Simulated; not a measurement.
K3YV2O8: a ladder of calculations

Cell of run 1: a computed structure from the Materials Project (it need not be an observed phase).

Space group P-3m1 (No. 164); a = 6.0214, c = 7.8169 Å, γ = 120.00°.

```
site  Wyckoff  site symmetry       x       y       z
  K1       2d            3m.  0.3333  0.6667  0.7067
  K3       1a           -3m.  0.0000  0.0000  0.0000
   Y       1b           -3m.  0.0000  0.0000  0.5000
   V       2d            3m.  0.3333  0.6667  0.2515
  O7       2d            3m.  0.3333  0.6667  0.0363
  O9       6i            .m.  0.1741  0.8259  0.3281
```

One atom of each set is listed.

Relaxed positions (PBE, cell held):

K1 (0.3333, 0.6667, 0.7018)
K3 (0.0000, 0.0000, 0.0000)
Y (0.0000, 0.0000, 0.5000)
V (0.3333, 0.6667, 0.2515)
O7 (0.3333, 0.6667, 0.0389)
O9 (0.1755, 0.8245, 0.3277)

All runs are DFT with the program (plane waves and PAW, scalar-relativistic unless spin–orbit coupling is named, Γ-centred meshes, Fermi–Dirac smearing where given) in this cell.

Run 1: PBE, atoms as given; 420 eV, 5×5×3 k-points, smearing 0.02 eV.
Run 2: PBE, atoms relaxed; 420 eV, 5×5×3 k-points, smearing 0.02 eV.
Run 3: r2SCAN, at the relaxed atoms; 500 eV, 5×5×3 k-points, smearing 0.02 eV.
Run 4: PBE, gradients read without the response of the cores, at the relaxed atoms; 420 eV, 5×5×3 k-points, smearing 0.02 eV.

| run | K1 V_zz (η) | Y V_zz (η) | V V_zz (η) | O7 V_zz (η) | O9 V_zz (η) |
| --- | --- | --- | --- | --- | --- |
| 1 | -0.60 (0.00) | -1.73 (0.00) | -2.12 (0.00) | 0.44 (0.00) | -1.95 (0.95) |
| 2 | -0.34 (0.00) | -1.54 (0.00) | -2.23 (0.00) | 0.28 (0.00) | -1.93 (0.87) |
| 3 | ? | ? | ? | ? | ? |
| 4 | -0.33 (0.00) | -1.50 (0.00) | -2.25 (0.00) | 0.36 (0.00) | -2.01 (0.90) |

V_zz in 10²¹ V/m²; 5 of the 6 sets of like atoms are followed.

Q: Estimate the row of run 3.

A: K1: -0.34 (0.00); Y: -1.49 (0.00); V: -2.05 (0.00); O7: 0.57 (0.00); O9: -1.96 (0.97). It lies nearest to run 4, from whose tensors on these sites it differs by 0.22 at most (largest principal value of the difference, on O7). Taken one at a time, the functional (r2SCAN with its higher cutoff) moves the tensors on these sites by up to 0.29 (largest principal value of the change, on O7), the positions of the atoms (as given or relaxed) by 0.27 (K1), the response of the cores by 0.09 (O9).

Without spin–orbit coupling (the program notes it for Y) the gradients can shift by some per cent, and by up to a factor of two, as the program warns. In runs 1, 3 the atoms aren't at the calculated equilibrium (largest force 0.85, 0.48 eV/Å).

Time and hardware: 4 timed runs behind this (inputs of 14 atoms) took 9.8 to 23 s of wall time each, on one thread of Intel Xeon 6975P-C (Granite Rapids). Launch command: `dft run input.yaml --threads 1 --pin off --max-ram 2560MiB --backend cpu --events-out ev --progress --plain --runs-dir out`. The hosts were shared with other jobs. The program was a development build.
